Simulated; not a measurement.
# TePd (P6_3/mmc): further runs

Runs on TePd. Level: PBE. Tasks: single point.

Everything below comes from runs of the program. Logs are shortened: lines on timing, memory, paths and dates and some standing lists are left out, and cuts for length are marked.

**1. The crystal as given**

Symmetry: P6_3/mmc, No. 194, hexagonal system. Conventional cell: a = 4.152 Å, b = 4.152 Å, c = 5.672 Å, α = 90.00°, β = 90.00°, γ = 120.00°. Around Te (site symmetry -6m2) lie 6 Pd at 2.79 Å. Pd (site symmetry -3m) is surrounded by 6 Te at 2.79 Å and 2 Pd at 2.84 Å.

**2. Single point, PBE**

Contents of input.yaml:

```yaml
crystal:
  lattice:
    - [4.1521, 0.0, 0.0]
    - [-2.07605, 3.5958240791, 0.0]
    - [0.0, 0.0, 5.6719]
  atoms:
    - { symbol: Te, position: [0.6666666667, 0.3333333333, 0.75] }
    - { symbol: Te, position: [0.3333333333, 0.6666666667, 0.25] }
    - { symbol: Pd, position: [0.0, 0.0, 0.5] }
    - { symbol: Pd, position: [0.0, 0.0, 0.0] }
hamiltonian:
  xc: pbe
  pseudopotentials: { kind: paw }
kpoints:
  mp_grid: { grid: [7, 7, 5] }
scf:
  occupations: { method: gaussian, width: 0.025 }
output:
  forces: true
  stress: true
  eigenvalues: true
  write_density: true
  write_potential: true
  elf: true
  volumetric_format: npy
```

Potentials or basis: built-in PAW.

On the command line:

```
$ dft run input.yaml --threads 2 --pin off --max-ram 5632MiB --backend cpu --events-out ev --progress --plain --runs-dir out
```

Log:

```text
Warning: RAYON_NUM_THREADS=2 ignored (pool sized by the plan → 2); use --threads N
Engine: dft, aarch64-unknown-linux-gnu
Pseudopotentials: kind: paw
Pseudopotential: Te, paw, valence charge 16, recommended cutoff 420 eV (normal), Te.paw
Pseudopotential: Pd, paw, valence charge 18, recommended cutoff 420 eV (normal), Pd.paw
Functional definition: PBE
  parameter kappa = 0.804
  parameter beta = 0.06672455060314922
  exchange = pbe_x(kappa = kappa, mu = beta*pi^2/3)
  correlation = pbe_c(beta = beta)
Crystal: 4 atoms, lattice volume = 84.683 Å³
Basis set: ecut = 420 eV, 1645 PW (Γ), exchange–correlation on 60×60×80 points (8 copies of the dense FFT grid, shifted against one another)
Bands: 41, of which v1, the nominal top of the filled ones, is band 34 counted from 1 (33 counted from 0)
Symmetry: 24 space group operations
Space group: P63/mmc (ITA 194), of the structure as read, at distance tolerance 4.4e-5 Å
k-points: 24 of 245
Non-local potential: Te, projectors of the file, l = 0: 2, l = 1: 2, l = 2: 2, l = 3: 2
Non-local potential: Pd, projectors of the file, l = 0: 2, l = 1: 2, l = 2: 2, l = 3: 1
PAW form: soft (Blöchl's): semilocal exchange-correlation on the pseudo side does not see the compensation charge
PAW one-centre angular grid: Te, 590 points (default); XC on 64 Gauss nodes
PAW one-centre angular grid: Pd, 590 points (default); XC on 64 Gauss nodes
Initial density: superposition of atomic densities (neutral atoms: chi_scale 0, normalization atom), corrected by the library's trained network
Initial wavefunctions: pseudopotential atomic-orbital guess
Functional: x = pbe(κ = 0.804, μ = 0.2195149727645171), c = pbe(β = 0.06672455060314922)
SCF iter   1: F=—  HF=-27906.968713 eV  |F-HF|=—  |Δ(HF+E_count)|=         —  Δρ=2.56e-3  dr2=5.29e-3  ethr=1.77e-3  ⟨swp⟩=6.9  Hψ=4025  notcnv=0  defer=1
preconditioner: auto → LDOS  [insulator: Δε(μ)=0.161 eV  Ē_g=8.703 eV  σ=0.025 eV  W_gap=0.83  n_scr=22 (ndim 8)  ℏωp=22.8 eV  f_vac=0.021  D(μ)=3.85/eV (n_scr^D=34)  ε∞_Penn≈7.9  β→1.0]
SCF iter   2: F=—  HF=-27906.969347 eV  |F-HF|=—  |Δ(HF+E_count)|=   6.34e-4  Δρ=6.52e-4  dr2=3.27e-4  ethr=7.78e-6  ⟨swp⟩=2.0  Hψ=1690  notcnv=0  defer=50
SCF iter   3: F=—  HF=-27906.969330 eV  |F-HF|=—  |Δ(HF+E_count)|=   1.68e-5  Δρ=5.09e-4  dr2=2.18e-4  ethr=4.81e-7  ⟨swp⟩=2.0  Hψ=1748  notcnv=0  defer=50
SCF iter   4: F=—  HF=-27906.969281 eV  |F-HF|=—  |Δ(HF+E_count)|=   4.90e-5  Δρ=8.73e-5  dr2=5.98e-6  ethr=3.20e-7  ⟨swp⟩=2.5  Hψ=1543  notcnv=0  defer=50
SCF iter   5: F=—  HF=-27906.969284 eV  |F-HF|=—  |Δ(HF+E_count)|=   2.96e-6  Δρ=2.36e-5  dr2=3.58e-7  ethr=8.80e-9  ⟨swp⟩=2.9  Hψ=1760  notcnv=0  defer=50
SCF iter   6: F=-27906.969284 eV  HF=-27906.969284 eV  |F-HF|=1.64e-10  |Δ(HF+E_count)|=   5.97e-8  Δρ=4.38e-6  dr2=1.73e-8  ethr=1.47e-10  ⟨swp⟩=13.8  Hψ=7010  notcnv=0
SCF 1 converged in 6 iterations: F = -27906.969284 eV  dr2 = 1.73e-8
SCF converged after 6 iterations
Free energy (F): -27906.969284 eV
Harris-Foulkes:  -27906.969284 eV  (|F-HF|=1.64e-10)
Internal energy: -27906.968066 eV  (E = F + TS)
E sigma→0 (E₀):  -27906.968675 eV
Entropy (-TS):   -0.001218 eV (-0.305 meV/atom)
Fermi energy:    15.079128 eV
--- Per-component energies (eV) ---
  E_band       = -818.930274
  E_kinetic    = 1393.885774
  E_local      = -6527.774712  (includes V_loc(G=0)·N_el)
  E_nonlocal   = -184.668909
  E_hartree    = 3277.797415
  E_xc         = -587.792048
  E_vxc        = -634.150475  (∫ρ·V_xc dr)
  E_paw        = -16827.289446  (= ΣΔE_a)
  E_vpaw       = -1421.813251  (= ΣTr[D̂ρ^β])
  E_aug_tail   = 0.000066  (compensation charges beyond the density's cutoff)
  E_ewald      = -8451.126206
  E_smearing   = -0.001218  (= −TS)
  E_closure    = 0.000000  (closes the sum)
  Σ components = -27906.969284   (vs F -27906.969284, Δ=0.00e0)
--- Forces (eV/Å), atoms counted from 1 ---
  atom   1  Te    -0.00000000     0.00000000     0.00000000
  atom   2  Te     0.00000000     0.00000000    -0.00000000
  atom   3  Pd     0.00000000     0.00000000     0.00000000
  atom   4  Pd     0.00000000    -0.00000000    -0.00000000
  max |Σ_I F_I| component: 1.16e-18 eV/Å
--- Stress (GPa, compression-positive) ---
        4.765447      -0.000000      -0.000000
        0.000000       4.765447      -0.000000
       -0.000000      -0.000000       4.452703
  P = ⅓ Tr σ = 4.6612 GPa (46.612 kbar)
--- Band table (eV; the first three rows and the last of 24) ---
  k-point 0: bands = ["-69.6948", "-69.6825", "-35.5127", "-35.4646", "-35.4646", "-35.4490", "-35.4490", "-35.3513", "-22.5971", "-22.5971", "-22.5951", "-22.5951", "-22.5891", "-22.5891", "-22.5784", "-22.5780", "-22.5777", "-22.5777", "1.4942", "3.8723", "8.4587", "9.5280", "9.5280", "10.4726", "11.2861", "11.2861", "11.7443", "11.7443", "12.7808", "12.7808", "13.8838", "13.8838", "14.6795", "15.4696", "16.7553", "16.7553", "17.3542", "18.3468", "20.2096", "20.2096", "23.1151"]
  k-point 1: bands = ["-69.6937", "-69.6837", "-35.4974", "-35.4631", "-35.4631", "-35.4505", "-35.4505", "-35.3668", "-22.5970", "-22.5970", "-22.5955", "-22.5955", "-22.5878", "-22.5878", "-22.5787", "-22.5787", "-22.5784", "-22.5781", "1.6484", "3.5019", "9.0130", "9.6673", "9.6673", "10.6382", "11.3873", "11.3873", "11.3881", "11.3881", "12.4779", "12.4779", "14.1679", "14.4739", "14.4739", "14.5825", "16.6174", "16.6174", "17.8705", "19.0840", "20.2928", "20.2928", "22.3207"]
  k-point 2: bands = ["-69.6906", "-69.6868", "-35.4592", "-35.4592", "-35.4572", "-35.4544", "-35.4544", "-35.4074", "-22.5967", "-22.5967", "-22.5962", "-22.5962", "-22.5847", "-22.5847", "-22.5813", "-22.5813", "-22.5783", "-22.5781", "2.0941", "2.7685", "10.0720", "10.0720", "10.1813", "10.6930", "10.6930", "10.8690", "11.6679", "11.6679", "12.0601", "12.0601", "13.3247", "13.3358", "15.4066", "15.4066", "16.1720", "16.1720", "18.9448", "19.7527", "20.6068", "20.6068", "21.2801"]
  k-point 23: bands = ["-69.6905", "-69.6867", "-35.4608", "-35.4603", "-35.4570", "-35.4559", "-35.4555", "-35.4073", "-22.5956", "-22.5953", "-22.5948", "-22.5941", "-22.5860", "-22.5853", "-22.5848", "-22.5816", "-22.5752", "-22.5752", "3.1706", "3.2608", "9.0373", "9.1927", "9.7285", "10.2617", "10.6260", "10.9113", "11.6689", "11.9874", "12.0476", "12.2740", "12.5008", "12.6498", "13.0168", "13.3177", "16.3445", "16.9497", "19.9250", "20.0434", "20.8620", "21.2073", "22.5730"]
```

Run time: 2.6 s. Hardware: 2 threads of Arm Neoverse V2, shared host; peak memory 0.39 GiB.

Results:

| Item | Value |
| --- | --- |
| Free energy | -27906.9693 eV |
| Pressure | 4.7 GPa |
| Band gap on the k mesh | none (metal or under the smearing width) |

Stress tensor (GPa, compression positive):
```
4.77 0.00 0.00
0.00 4.77 0.00
0.00 0.00 4.45
```

**3. Single point, PBE**

input.yaml, as its differences from that of step 2:

```diff
@@ -16,3 +16,3 @@
 scf:
-  occupations: { method: gaussian, width: 0.025 }
+  occupations: { method: gaussian, width: 0.026 }
 output:
@@ -21,5 +21 @@
   eigenvalues: true
-  write_density: true
-  write_potential: true
-  elf: true
-  volumetric_format: npy
```

Potentials or basis: built-in PAW.

On the command line:

```
$ dft run input.yaml --threads 2 --pin off --max-ram 5632MiB --backend cpu --events-out ev --progress --plain --runs-dir out
```

It took 1.8 s on 2 threads of Arm Neoverse V2, shared host; peak memory 0.38 GiB.

The run converged. Its results:

* Free energy: -27906.9693 eV
* Pressure: 4.7 GPa
* Band gap on the k mesh: none (metal or under the smearing width)

Stress tensor (GPa, compression positive):
```
4.77 0.00 0.00
0.00 4.77 0.00
0.00 0.00 4.45
```

Levels at points of the mesh, in eV from the Fermi level:
```csv
k point,band 32,band 33,band 34,band 35,band 36,band 37
"(0.00, 0.00, 0.00)",-1.19,-0.40,0.39,1.68,1.68,2.28
```

**4. Single point, PBE**

input.yaml, as its differences from that of step 3:

```diff
@@ -16,3 +16,3 @@
 scf:
-  occupations: { method: gaussian, width: 0.026 }
+  occupations: { method: gaussian, width: 0.027 }
 output:
@@ -21 +21,5 @@
   eigenvalues: true
+  write_density: true
+  write_potential: true
+  elf: true
+  volumetric_format: npy
```

On the command line:

```
$ dft run input.yaml --threads 2 --pin off --max-ram 5632MiB --backend cpu --events-out ev --progress --plain --runs-dir out
```

Run time: 2.6 s. Hardware: 2 threads of Arm Neoverse V2, shared host; peak memory 0.39 GiB.

Results (log left out):

| Quantity | Value |
| --- | --- |
| Free energy | -27906.9694 eV |
| Pressure | 4.7 GPa |
| Band gap on the k mesh | none (metal or under the smearing width) |

Stress tensor (GPa, compression positive):
```
4.77 0.00 0.00
0.00 4.77 0.00
0.00 0.00 4.45
```

Levels at points of the mesh, in eV from the Fermi level:
```csv
k point,band 30,band 31,band 32,band 33,band 34,band 35,band 36,band 37,band 38,band 39
"(0.00, 0.00, 0.00)",-2.30,-1.19,-1.19,-0.40,0.39,1.68,1.68,2.28,3.27,5.13
```

Spin-orbit coupling is left out, which matters for the levels of Te.

**5. Single point, PBE**

input.yaml, as its differences from that of step 4:

```diff
@@ -16,3 +16,3 @@
 scf:
-  occupations: { method: gaussian, width: 0.027 }
+  occupations: { method: gaussian, width: 0.028 }
 output:
@@ -21,5 +21 @@
   eigenvalues: true
-  write_density: true
-  write_potential: true
-  elf: true
-  volumetric_format: npy
```

On the command line:

```
$ dft run input.yaml --threads 2 --pin off --max-ram 5632MiB --backend cpu --events-out ev --progress --plain --runs-dir out
```

Wall time 1.8 s (2 threads of Arm Neoverse V2, shared host); peak memory 0.38 GiB.

The run converged. Its results:

- Free energy: -27906.9694 eV
- Pressure: 4.7 GPa
- Band gap on the k mesh: none (metal or under the smearing width)

Stress tensor (GPa, compression positive):
```
4.77 0.00 0.00
0.00 4.77 0.00
0.00 0.00 4.45
```

Levels at points of the mesh, in eV from the Fermi level:
```
           k point  band 31  band 32  band 33  band 34  band 35  band 36  band 37  band 38
(0.00, 0.00, 0.00)    -1.19    -1.19    -0.40     0.39     1.68     1.68     2.28     3.27
```

The run has no spin-orbit coupling, so splittings on Te are missing.

**6. Overview**

| smearing | gap on the mesh (eV) | pressure (GPa) |
| --- | --- | --- |
| gaussian 0.025 eV | none | 4.7 |
| gaussian 0.026 eV | none | 4.7 |
| gaussian 0.027 eV | none | 4.7 |
| gaussian 0.028 eV | none | 4.7 |

Alike in all rows: task single point; level PBE; potentials or basis built-in PAW; no spin polarisation; cell as given; k mesh 7 × 7 × 5; cutoff (eV) 420.

Every run on the cell as given and a fine mesh finds a metal.

Absolute energies hang on the potentials; compare differences alone.
